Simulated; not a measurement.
# TaSi2: structure and electronic properties, part 2 of 2

Aim: for TaSi2, relax cell and atoms and compute bands, density of states and charges.

DFT r2SCAN, scalar-relativistic, plane waves, PAW.

### Step 4. Full relaxation

The COD entry's cell or inner coordinates are ideal or old and differ from later refinements, so a difference from it is no clean test against experiment.

input.yaml

```yaml
crystal:
  lattice:
    - [4.7744780671, 0.0, 0.0]
    - [-2.3872390335, 4.1348192959, 0.0]
    - [0.0, 0.0, 6.5657457262]
  atoms:
    - { symbol: Ta, position: [0.5, 0.0, 0.5] }
    - { symbol: Ta, position: [0.5, 0.5, 0.8333333333] }
    - { symbol: Ta, position: [0.0, 0.5, 0.1666666667] }
    - { symbol: Si, position: [0.1587079143, 0.3174158285, 0.5] }
    - { symbol: Si, position: [0.8412920857, 0.1587079143, 0.8333333333] }
    - { symbol: Si, position: [0.6825841715, 0.8412920857, 0.1666666667] }
    - { symbol: Si, position: [0.8412920857, 0.6825841715, 0.5] }
    - { symbol: Si, position: [0.1587079143, 0.8412920857, 0.8333333333] }
    - { symbol: Si, position: [0.3174158285, 0.1587079143, 0.1666666667] }
basis:
  ecutwfc: 500
kpoints:
  mp_grid: { grid: [12, 12, 6] }
hamiltonian:
  xc: r2scan
scf:
  occupations: { method: gaussian, width: 0.1 }
output:
  forces: true
  stress: true
  eigenvalues: true
relax:
  adjacent_minimum: "off"
  f_tol: 0.005
  max_steps: 80
  cell: { stress_tol: 0.05 }
```

The run is started by

```console
> dft run input.yaml --threads 2 --pin off --max-ram 5120MiB --backend cpu --events-out ev --progress --plain --runs-dir out
```

The program printed, cut to the lines that bear on the results:

```text
Warning: RAYON_NUM_THREADS=2 ignored (pool sized by the plan → 2); use --threads N
[...]
Pseudopotentials: kind: paw
Pseudopotential: Ta, paw, valence charge 13, recommended cutoff 500 eV (meta_gga), Ta.paw
Pseudopotential: Si, paw, valence charge 4, recommended cutoff 500 eV (meta_gga), Si.paw
Functional definition: r2SCAN
[...]
Crystal: 9 atoms, lattice volume = 129.618 Å³
Basis set: ecut = 500 eV, 3269 PW (Γ), exchange–correlation on 144×144×192 points (64 copies of the dense FFT grid, shifted against one another)
Bands: 41, of which v1, the nominal top of the filled ones, is band 32 counted from 1 (31 counted from 0)
Symmetry: 12 space group operations
Space group: P6222 (ITA 180), of the structure as read, at distance tolerance 5.1e-5 Å
k-points: 76 of 864 (time reversal used)
[...]
  cell:  # Å, volume = 129.6930 Å³
    - [4.779680593749505, -2.8898838052179102e-11, -3.6339104295129155e-34]
    - [-2.3898402968497257, 4.13932481617701, 2.079210110323582e-34]
    - [1.665754981430981e-34, 4.1643874535774526e-35, 6.555234949073548]
  atoms:
    - { symbol: Ta, position: [0.5, -8.012054853420508e-21, 0.5] }
    - { symbol: Ta, position: [0.5, 0.5, 0.8333333333333334] }
    - { symbol: Ta, position: [-6.646838862204602e-36, 0.5, 0.16666666666666666] }
    - { symbol: Si, position: [0.15830946612776012, 0.3166189322555202, 0.5] }
    - { symbol: Si, position: [0.84169053387224, 0.15830946612776006, 0.8333333333333334] }
    - { symbol: Si, position: [0.68338106774448, 0.84169053387224, 0.16666666666666666] }
    - { symbol: Si, position: [0.84169053387224, 0.6833810677444799, 0.5] }
    - { symbol: Si, position: [0.1583094661277601, 0.84169053387224, 0.8333333333333334] }
    - { symbol: Si, position: [0.3166189322555202, 0.15830946612776006, 0.16666666666666666] }
```

Wall time 4.2 min (2 threads of Intel Xeon at 2.50GHz (Skylake/Cascade Lake), shared host); peak memory 0.87 GiB.

Relaxation path:

| step | energy from step 1 (eV/cell) | largest force component (eV/Å) | pressure (GPa) | volume (Å³) |
| --- | --- | --- | --- | --- |
| 1 | 0.0000 | 0.0382 | 0.03 | 129.62 |
| 2 | -0.0007 | 0.0001 | -0.19 | 129.83 |
| 3 | -0.0009 | 0.0019 | -0.01 | 129.69 |
| 4 | -0.0009 | 0.0019 | -0.01 | 129.69 |

Step 1 is the start. Step 4 repeats the geometry before it on a plane-wave basis chosen anew for that cell, so its energy need not be comparable with the rows above.

|  | before | after | change |
| --- | --- | --- | --- |
| a (Å) | 4.774 | 4.780 | +0.1 % |
| b (Å) | 4.774 | 4.780 | +0.1 % |
| c (Å) | 6.566 | 6.555 | -0.2 % |
| volume (Å³/atom) | 14.40 | 14.41 | +0.1 % |
| shortest distance (Å) | 2.552 | 2.548 | -0.2 % |
| space group (0.01 Å) | P6_222 | P6_222 | same |

The run keeps the 12 symmetry operations of the start, so it could not have lowered the symmetry.

### Step 5. The same system, input altered

input.yaml

```yaml
crystal:
  lattice:
    - [4.7796805937, 0.0, 0.0]
    - [-2.3898402968, 4.1393248162, 0.0]
    - [0.0, 0.0, 6.5552349491]
  atoms:
    - { symbol: Ta, position: [0.5, 0.0, 0.5] }
    - { symbol: Ta, position: [0.5, 0.5, 0.8333333333] }
    - { symbol: Ta, position: [0.0, 0.5, 0.1666666667] }
    - { symbol: Si, position: [0.1583094661, 0.3166189323, 0.5] }
    - { symbol: Si, position: [0.8416905339, 0.1583094661, 0.8333333333] }
    - { symbol: Si, position: [0.6833810677, 0.8416905339, 0.1666666667] }
    - { symbol: Si, position: [0.8416905339, 0.6833810677, 0.5] }
    - { symbol: Si, position: [0.1583094661, 0.8416905339, 0.8333333333] }
    - { symbol: Si, position: [0.3166189323, 0.1583094661, 0.1666666667] }
basis:
  ecutwfc: 500
kpoints:
  mp_grid: { grid: [0, 12, 6] }
hamiltonian:
  xc: r2scan
scf:
  occupations: { method: gaussian, width: 0.1 }
  max_iter: 50
output:
  forces: true
  eigenvalues: true
  stress: true
```

The run is started by

```console
> dft run input.yaml --threads 2 --pin off --max-ram 5120MiB --backend cpu --events-out ev --progress --plain --runs-dir out
```

The program printed:

```text
Error: invalid value for `kpoints.mp_grid.grid`: each dimension must be in 1..=255
```

Wall time 0.35 s (2 threads of Intel Xeon at 2.50GHz (Skylake/Cascade Lake), shared host); peak memory 0.095 GiB.

### Step 6. Reading the log

The program refused the input before any cycle. It says: «invalid value for `kpoints.mp_grid.grid`: each dimension must be in 1..=255»

Look at the input: kpoints.mp_grid.grid is [0, 12, 6]. No mesh follows from the k-point block as it stands.

Remedy: set kpoints.mp_grid.grid to [12, 12, 6].

### Step 7. Electronic structure at the relaxed geometry

input.yaml

```yaml
crystal:
  lattice:
    - [4.7796805937, 0.0, 0.0]
    - [-2.3898402968, 4.1393248162, 0.0]
    - [0.0, 0.0, 6.5552349491]
  atoms:
    - { symbol: Ta, position: [0.5, 0.0, 0.5] }
    - { symbol: Ta, position: [0.5, 0.5, 0.8333333333] }
    - { symbol: Ta, position: [0.0, 0.5, 0.1666666667] }
    - { symbol: Si, position: [0.1583094661, 0.3166189323, 0.5] }
    - { symbol: Si, position: [0.8416905339, 0.1583094661, 0.8333333333] }
    - { symbol: Si, position: [0.6833810677, 0.8416905339, 0.1666666667] }
    - { symbol: Si, position: [0.8416905339, 0.6833810677, 0.5] }
    - { symbol: Si, position: [0.1583094661, 0.8416905339, 0.8333333333] }
    - { symbol: Si, position: [0.3166189323, 0.1583094661, 0.1666666667] }
basis:
  ecutwfc: 500
kpoints:
  mp_grid: { grid: [12, 12, 6] }
  band_path:
    path:
      - [[0.0, 0.0, 0.0], [0.5, 0.0, 0.0], [0.33333333, 0.33333333, 0.0], [0.0, 0.0, 0.0], [0.0, 0.0, 0.5], [0.5, 0.0, 0.5], [0.33333333, 0.33333333, 0.5], [0.0, 0.0, 0.5]]
      - [[0.5, 0.0, 0.5], [0.5, 0.0, 0.0]]
      - [[0.33333333, 0.33333333, 0.5], [0.33333333, 0.33333333, 0.0]]
    npoints: 14
hamiltonian:
  xc: r2scan
scf:
  occupations: { method: gaussian, width: 0.1 }
  n_extra_bands: 22
output:
  forces: true
  stress: true
  eigenvalues: true
  populations: true
  dos: { projected: true, de: 0.02, nscf_kmesh: { grid: [18, 18, 9] } }
  bader: true
```

The run is started by

```console
> dft run input.yaml --threads 2 --pin off --max-ram 5120MiB --backend cpu --events-out ev --progress --plain --runs-dir out
```

The program printed:

```text
Warning: RAYON_NUM_THREADS=2 ignored (pool sized by the plan → 2); use --threads N
scf.n_extra_bands = 22 over 32 filled bands (N_el = 63.0): the run solves 54 bands
Engine: dft, x86_64-unknown-linux-gnu
Pseudopotentials: kind: paw
Pseudopotential: Ta, paw, valence charge 13, recommended cutoff 500 eV (meta_gga), Ta.paw
Pseudopotential: Si, paw, valence charge 4, recommended cutoff 500 eV (meta_gga), Si.paw
Functional definition: r2SCAN
  parameter k0 = 0.174
  parameter k1 = 0.065
  parameter a1 = 4.9479
  exchange = r2scan_x(k0 = k0, k1 = k1, a1 = a1)
  correlation = r2scan_c
Crystal: 9 atoms, lattice volume = 129.693 Å³
Basis set: ecut = 500 eV, 3269 PW (Γ), exchange–correlation on 144×144×192 points (64 copies of the dense FFT grid, shifted against one another)
Bands: 54, of which v1, the nominal top of the filled ones, is band 32 counted from 1 (31 counted from 0)
Symmetry: 12 space group operations
Space group: P6222 (ITA 180), of the structure as read, at distance tolerance 5.1e-5 Å
k-points: 76 of 864 (time reversal used)
Non-local potential: Ta, projectors of the file, l = 0: 3, l = 1: 2, l = 2: 2, l = 3: 1
Non-local potential: Si, projectors of the file, l = 0: 2, l = 1: 2, l = 2: 2
PAW form: soft (Blöchl's): semilocal exchange-correlation on the pseudo side does not see the compensation charge
PAW frozen core: Ta, regenerated for the run's functional (the file was generated under x = pbe(κ = 0.804, μ = 0.2195149727645171), c = pbe(β = 0.06672455060314922))
PAW frozen core: Si, regenerated for the run's functional (the file was generated under x = pbe(κ = 0.804, μ = 0.2195149727645171), c = pbe(β = 0.06672455060314922))
PAW one-centre angular grid: Ta, 590 points (default); XC on 160 Gauss nodes
PAW one-centre angular grid: Si, 302 points (default); XC on 160 Gauss nodes
Initial density: superposition of atomic densities (neutral atoms: chi_scale 0, normalization atom), corrected by the library's trained network
Initial wavefunctions: pseudopotential atomic-orbital guess
Functional: x = r2scan, c = r2scan; τ floored in thin density (d = 2e-4 eV/Å³)
SCF iter   1: F=—  HF=-33671.336075 eV  |F-HF|=—  |Δ(HF+E_count)|=         —  Δρ=8.14e-3  dr2=1.15e-1  dr2_τ=1.16e-1  ethr=1.77e-3  ⟨swp⟩=5.2  Hψ=18296  notcnv=0  defer=471
preconditioner: auto → Kerker (q_TF=auto, 2.419 Å⁻¹)  [metal: Δε(μ)=0.006 eV  Ē_g=10.180 eV  σ=0.100 eV  W_gap=0.03  n_scr=22 (ndim 8)  ℏωp=20.4 eV  f_vac=0.000  D(μ)=3.09/eV (n_scr^D=22)]
SCF iter   2: F=—  HF=-33671.490255 eV  |F-HF|=—  |Δ(HF+E_count)|=   1.54e-1  Δρ=4.40e-3  dr2=1.90e-2  dr2_τ=1.36e-3  ethr=1.83e-4  ⟨swp⟩=2.0  Hψ=6785  notcnv=0  defer=1195
SCF iter   3: F=—  HF=-33671.496048 eV  |F-HF|=—  |Δ(HF+E_count)|=   5.79e-3  Δρ=1.60e-3  dr2=2.42e-3  dr2_τ=2.33e-4  ethr=3.01e-5  ⟨swp⟩=2.0  Hψ=4375  notcnv=0  defer=1195
SCF iter   4: F=—  HF=-33671.496596 eV  |F-HF|=—  |Δ(HF+E_count)|=   5.47e-4  Δρ=1.94e-4  dr2=5.18e-5  dr2_τ=3.16e-6  ethr=3.83e-6  ⟨swp⟩=2.0  Hψ=4390  notcnv=0  defer=1195
SCF iter   5: F=—  HF=-33671.496623 eV  |F-HF|=—  |Δ(HF+E_count)|=   2.71e-5  Δρ=4.14e-5  dr2=2.45e-6  dr2_τ=8.50e-8  ethr=8.22e-8  ⟨swp⟩=2.0  Hψ=4395  notcnv=0  defer=1195
SCF iter   6: F=—  HF=-33671.496626 eV  |F-HF|=—  |Δ(HF+E_count)|=   3.40e-6  Δρ=1.17e-5  dr2=2.43e-7  dr2_τ=1.16e-8  ethr=3.90e-9  ⟨swp⟩=2.0  Hψ=4400  notcnv=0  defer=1195
SCF iter   7: F=-33671.496626 eV  HF=-33671.496626 eV  |F-HF|=1.85e-9  |Δ(HF+E_count)|=   1.48e-7  Δρ=2.83e-6  dr2=1.13e-8  dr2_τ=7.32e-10  ethr=1.59e-10  ⟨swp⟩=11.7  Hψ=22066  notcnv=0
SCF 1 converged in 7 iterations: F = -33671.496626 eV  dr2 = 1.13e-8
NSCF: frozen V_eff on 129 k-points
NSCF: frozen V_eff on 185 k-points
SCF converged after 7 iterations
Free energy (F): -33671.496626 eV
Harris-Foulkes:  -33671.496626 eV  (|F-HF|=1.85e-9)
Internal energy: -33671.481666 eV  (E = F + TS)
E sigma→0 (E₀):  -33671.489146 eV
Entropy (-TS):   -0.014960 eV (-1.662 meV/atom)
Fermi energy:    15.271789 eV
--- Per-component energies (eV) ---
  E_band       = -297.087349
  E_kinetic    = 1366.332997
  E_local      = -2326.933244  (includes V_loc(G=0)·N_el)
  E_nonlocal   = 190.624384
  E_hartree    = 894.380584
  E_xc         = -934.092189
  E_vxc        = -983.241036  (∫ρ·V_xc dr)
  E_paw        = -28387.235883  (= ΣΔE_a)
  E_vpaw       = -379.222883  (= ΣTr[D̂ρ^β])
  E_aug_tail   = 0.000264  (compensation charges beyond the density's cutoff)
  E_vtau       = 46.595156  (kinetic-family band-sum trace: ∫τ·v_τ [+ j·A + Jᵃ·Aᵃ] dr)
  E_ewald      = -4471.831141
  E_core_change = -2.727439  (= ΣΔE_core)
  E_smearing   = -0.014960  (= −TS)
  E_closure    = 0.000000  (closes the sum)
  Σ components = -33671.496626   (vs F -33671.496626, Δ=0.00e0)
--- Forces (eV/Å), atoms counted from 1 ---
  atom   1  Ta     0.00000000     0.00000000     0.00000000
  atom   2  Ta     0.00000000    -0.00000000    -0.00000000
  atom   3  Ta     0.00000000     0.00000000     0.00000000
  atom   4  Si    -0.00000000    -0.00187427     0.00000000
  atom   5  Si     0.00162317    -0.00093714    -0.00000000
  atom   6  Si     0.00162317     0.00093714     0.00000000
  atom   7  Si     0.00000000     0.00187427    -0.00000000
  atom   8  Si    -0.00162317     0.00093714    -0.00000000
  atom   9  Si    -0.00162317    -0.00093714     0.00000000
  max |Σ_I F_I| component: 5.44e-17 eV/Å
--- Stress (GPa, compression-positive) ---
       -0.017199       0.000000      -0.000000
        0.000000      -0.017199       0.000000
       -0.000000       0.000000      -0.005707
  P = ⅓ Tr σ = -0.0134 GPa (-0.134 kbar)
--- Band table (eV; the first three rows and the last of 76) ---
  k-point 0: bands = ["-54.2491", "-54.2315", "-54.2315", "-20.3036", "-20.3017", "-20.3017", "-20.2347", "-20.2347", "-20.1277", "-20.1259", "-20.1191", "-20.1191", "1.0735", "4.6072", "4.6072", "8.2603", "9.0229", "9.0229", "9.0407", "9.0407", "10.2394", "11.1554", "11.1554", "11.5303", "12.4488", "12.4488", "12.5501", "12.6225", "12.6225", "12.9043", "12.9043", "13.5574", "16.1196", "18.4643", "18.4643", "19.0092", "19.0552", "19.1090", "19.4072", "19.4072", "19.5663", "19.5663", "19.9463", "20.2171", "20.2171", "20.6700", "20.6700", "21.0682", "21.5042", "21.5042", "21.7539", "23.7854", "23.7914", "23.7914"]
  k-point 1: bands = ["-54.2484", "-54.2353", "-54.2284", "-20.3295", "-20.2986", "-20.2663", "-20.2389", "-20.2349", "-20.1364", "-20.1337", "-20.1298", "-20.1004", "1.1890", "3.6690", "5.5497", "8.3580", "8.7396", "8.9404", "9.3546", "9.4199", "10.2013", "10.2543", "10.8747", "11.2232", "12.3066", "12.5520", "12.6506", "12.8348", "12.8978", "12.9729", "13.5017", "13.5490", "16.5025", "17.7952", "18.4963", "18.8731", "19.0947", "19.1122", "19.3528", "19.5006", "19.5507", "19.6886", "19.8021", "19.8061", "20.6447", "20.7328", "20.7588", "20.9042", "21.1479", "22.2448", "22.4602", "23.0877", "23.7123", "23.9719"]
  k-point 2: bands = ["-54.2463", "-54.2394", "-54.2264", "-20.3472", "-20.2844", "-20.2454", "-20.2429", "-20.2269", "-20.1556", "-20.1441", "-20.1353", "-20.0870", "1.5299", "2.8064", "6.4119", "8.5522", "8.6370", "9.0602", "9.0792", "9.6712", "10.0942", "10.2194", "10.2259", "10.5935", "12.2859", "12.5060", "12.6581", "12.8182", "12.9316", "13.1005", "13.3830", "15.0699", "17.0776", "17.9866", "18.0887", "18.4922", "18.9434", "18.9918", "19.1569", "19.4810", "19.5355", "19.6454", "19.8212", "20.0364", "20.2715", "20.3473", "20.8921", "21.0388", "21.1830", "22.2635", "22.5534", "23.2485", "23.5448", "24.0063"]
  k-point 75: bands = ["-54.2430", "-54.2344", "-54.2344", "-20.3489", "-20.3222", "-20.3222", "-20.2102", "-20.2102", "-20.1567", "-20.1172", "-20.1172", "-20.0944", "4.1426", "4.1426", "4.8182", "5.7103", "5.7103", "6.8613", "9.6053", "10.1588", "10.1588", "10.5097", "12.2567", "12.2567", "12.4809", "12.4809", "12.5240", "12.6953", "14.4467", "14.4467", "15.1029", "15.1029", "16.3000", "16.9666", "16.9666", "17.7376", "18.2819", "18.2819", "18.9107", "19.0287", "19.1383", "19.1383", "19.6681", "20.1942", "20.1942", "21.2620", "21.2620", "21.7398", "22.1411", "22.4647", "22.4678", "22.4678", "23.5731", "23.5731"]
--- Löwdin populations: 9 sites ---
  site symbol       q [e]
     0     Ta     12.8596
     1     Ta     12.8596
     2     Ta     12.8596
     3     Si      3.9591
     4     Si      3.9591
     5     Si      3.9591
     6     Si      3.9591
     7     Si      3.9591
     8     Si      3.9591
  spilling = 0.010576 (of n_electrons = 63.000000)
--- Bader charges: 9 sites ---
  site symbol  charge [e]  shift [e]
     0     Ta      0.9547     0.0025
     1     Ta      0.9547     0.0025
     2     Ta      0.9547     0.0025
     3     Si     -0.4773     0.0013
     4     Si     -0.4774     0.0013
     5     Si     -0.4774     0.0013
     6     Si     -0.4774     0.0013
     7     Si     -0.4774     0.0013
     8     Si     -0.4773     0.0013
  estimated error of the sums over rays = 7.5e-4 e
```

Run time: 6.3 min. Hardware: 2 threads of Intel Xeon at 2.50GHz (Skylake/Cascade Lake), shared host; peak memory 1.4 GiB.

By site:

```
atom  Löwdin electrons  Bader charge (e)  Bader volume (Å³)
 Ta1             12.86             +0.95               13.8
 Ta2             12.86             +0.95               13.8
 Ta3             12.86             +0.95               13.8
 Si4              3.96             -0.48               14.7
 Si5              3.96             -0.48               14.7
 Si6              3.96             -0.48               14.7
 Si7              3.96             -0.48               14.7
 Si8              3.96             -0.48               14.7
 Si9              3.96             -0.48               14.7
```

The Löwdin counts miss 0.67 of the 63 electrons, which the atomic orbitals do not span, so they are no charges.

From bands.tsv, the levels nearest the Fermi level at the path's corners, in eV from the Fermi level:

```
point  band 29  band 30  band 31  band 32  band 33  band 34  band 35  band 36
    Γ    -2.65    -2.37    -2.37    -1.71     0.85     3.19     3.19     3.74
    M    -1.15    -0.78    -0.13    -0.10     0.91     1.25     1.62     2.07
    K    -1.83    -1.83     0.33     0.33     0.57     2.26     2.26     2.30
    Γ    -2.65    -2.37    -2.37    -1.71     0.85     3.19     3.19     3.74
    A    -2.31    -2.02    -2.02     1.25     1.25     2.81     2.81     3.69
    L    -2.15    -1.95    -0.73    -0.33     1.64     2.09     2.66     2.69
    H    -0.82    -0.82    -0.17    -0.17     1.03     1.70     1.70     2.47
    A    -2.31    -2.02    -2.02     1.25     1.25     2.81     2.81     3.69
    L    -2.15    -1.95    -0.73    -0.33     1.64     2.09     2.66     2.69
    M    -1.15    -0.78    -0.13    -0.10     0.91     1.25     1.62     2.07
    H    -0.82    -0.82    -0.17    -0.17     1.03     1.70     1.70     2.47
    K    -1.83    -1.83     0.33     0.33     0.57     2.26     2.26     2.30
```

States per cell in windows of 1 eV, from dos.tsv and pdos.tsv (zero at the Fermi level):

| from | to | total | Ta 6s | Ta 5d | Si 3s | Si 3p |
| --- | --- | --- | --- | --- | --- | --- |
| -8 | -7 | 2.19 | 0.11 | 0.46 | 0.86 | 0.71 |
| -7 | -6 | 2.30 | 0.14 | 0.50 | 0.34 | 1.26 |
| -6 | -5 | 3.18 | 0.14 | 0.77 | 0.37 | 1.82 |
| -5 | -4 | 3.15 | 0.16 | 0.93 | 0.34 | 1.63 |
| -4 | -3 | 4.34 | 0.11 | 1.55 | 0.43 | 2.10 |
| -3 | -2 | 8.89 | 0.06 | 4.27 | 0.28 | 3.97 |
| -2 | -1 | 3.70 | 0.01 | 2.16 | 0.17 | 1.21 |
| -1 | 0 | 2.04 | 0.01 | 1.37 | 0.07 | 0.51 |
| 0 | 1 | 2.17 | 0.02 | 1.50 | 0.09 | 0.42 |
| 1 | 2 | 2.87 | 0.09 | 1.32 | 0.45 | 0.81 |
| 2 | 3 | 5.57 | 0.31 | 2.49 | 0.67 | 1.56 |
| 3 | 4 | 6.04 | 0.47 | 2.42 | 0.69 | 1.56 |
| 4 | 5 | 6.63 | 0.42 | 2.79 | 0.86 | 1.64 |
| 5 | 6 | 5.08 | 0.37 | 1.60 | 0.56 | 1.61 |

Below -8 eV lie 33 or so more states.

### Step 8. Summary of results

The summary covers parts 1 to 2. Changes of volume or cell count from the first structure of part 1.

| quantity | value |
| --- | --- |
| relaxed cell | a = 4.780 Å, b = 4.780 Å, c = 6.555 Å, α = 90.00°, β = 90.00°, γ = 120.00° |
| space group (0.01 Å) | P6_222 (No. 180) |
| volume | 14.41 Å³/atom |
| formation energy (elements from runs with the same settings, not shown) | -0.46 eV/atom |
| gap | none (metal) |
| states at the Fermi level | 2.89 per eV per cell |
| Bader charges | Ta +0.95, Si -0.48 e |
| step 5, run with mp_grid.grid [0, 12, 6] (against step 4) | refused |

The volume hardly moved (-0.1 %). Measured lattice constant a of TaSi2: 4.7835 Å (a printed reference work, monograph). This calculation gives 4.780 Å (-0.1 %). A measured lattice constant c of TaSi2 is 6.5698 Å (a printed reference work, monograph); the calculated 6.555 Å misses it by -0.2 %. That is the cell relaxed with r2SCAN, without thermal expansion or zero-point motion. Bands cross the Fermi level: a metal at this level of theory. Of the projected weight within 0.25 eV of the Fermi level, the largest part is Ta 5d (72 %). Bader charges reach 1.0 e, so charge transfer in this metal is moderate. These runs have no spin-orbit coupling; with Ta it would split and shift bands.
